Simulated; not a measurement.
## Energy ranking of BH₃ structures

Computed with an electronic-structure code, DFT PBE, scalar-relativistic, plane waves, PAW. Settings: cutoff 420 eV, Γ-centred meshes no coarser than 0.19 Å⁻¹ for metals and 0.3 Å⁻¹ for insulators (2π included), Gaussian smearing.

All energies are static (0 K, no zero-point motion). Larger cells and other orderings weren't all tried, so the list isn't exhaustive. For metals, differences of a few meV/atom aren't resolved. No dispersion correction is applied, so the spacing between layers, chains or molecules is poorly fixed, and with it the volume and density (BH3 P2_1/c, BH3 P1, BH3 P6_3/mcm, BH3 P6_3/mmc, BH3 P6/mmm). No run is spin-polarised.

```csv
#,started from,space group,atoms,V (Å³/atom),ΔE (meV/atom),gap on mesh (eV),rattle test
1,database cell,P2_1/c (No. 14),16,12.5,0,5.50,-
2,a rattled cell,P1 (No. 1),8,10.4,184,3.29,-
3,"AlF3 type, changed",Pm-3m (No. 221),4,5.5,481,0.00,-
4,"sites of a reported K3N cell, changed",P6_3/mcm (No. 193),8,7.8,540,0.48,-
5,"Ni3Sn (D0_19) type, changed",P6_3/mmc (No. 194),8,8.2,730,0.00,-
6,Li3N type,P6/mmm (No. 191),4,4.8,859,0.00,falls lower
7,TiAl3 (D0_22) type,I4/mmm (No. 139),4,3.7,1250,0.00,-
```

The lowest structure: Space group P2_1/c (No. 14), monoclinic, a = 4.791 Å, b = 6.888 Å, c = 6.945 Å, β = 119.3°. B is coordinated by 2 H at 1.20 Å and 2 H at 1.32 Å; H on Wyckoff site e (4 atoms of the primitive cell) has 1 B at 1.20 Å; H on Wyckoff site e (4 atoms of the primitive cell) has 2 B at 1.32 Å; H on Wyckoff site e (4 atoms of the primitive cell) has 1 B at 1.20 Å. Its energy against the elements is -0.039 eV/atom. Formation energies are uncorrected and refer to the lowest elemental structures computed at the same level (H₂ as a molecule).

Space group P2_1/c (No. 14). a = 4.791 Å, b = 6.888 Å, c = 6.945 Å, α = 90.00°, β = 119.33°, γ = 90.00°
| atom | site | symmetry | x | y | z |
| --- | --- | --- | --- | --- | --- |
| B | 4e | 1 | 0.6364 | 0.5378 | 0.6340 |
| H | 4e | 1 | 0.6002 | 0.4864 | 0.7849 |
| H | 4e | 1 | 0.3671 | 0.6159 | 0.4806 |
| H | 4e | 1 | 0.8549 | 0.6402 | 0.6622 |

The second: Space group P1 (No. 1), triclinic, a = 2.173 Å, b = 4.548 Å, c = 8.443 Å, α = 90.5°, β = 90.2°, γ = 90.5°. B on Wyckoff site a (1 atom of the primitive cell) has 2 H at 1.19 Å and 2 H at 1.40 Å; around B on Wyckoff site a (1 atom of the primitive cell) lie 2 H at 1.19 Å and 2 H at 1.40 Å; H on Wyckoff site a (1 atom of the primitive cell) is coordinated by 2 B at 1.40 Å; around H on Wyckoff site a (1 atom of the primitive cell) lie 2 B at 1.40 Å.

Time and hardware: 11 of the runs behind this (inputs of 2 to 16 atoms) took 0.82 to 44 s of wall time each (median 13 s), on 1 to 8 threads of Intel Xeon 6975P-C (Granite Rapids), where recorded. Among them: PBE relaxation (2 atoms), 9.1 s on one thread; PBE cell relaxation (8 runs, 4 to 16 atoms), 4.2 to 44 s each on 1 to 2 threads. Launch command of the longest: `dft run input.yaml --threads 1 --pin off --max-ram 2560MiB --backend cpu --events-out ev --progress --plain --runs-dir out`. Each time covers all that its run computed. Some hosts were shared with other jobs. The program was a development build.
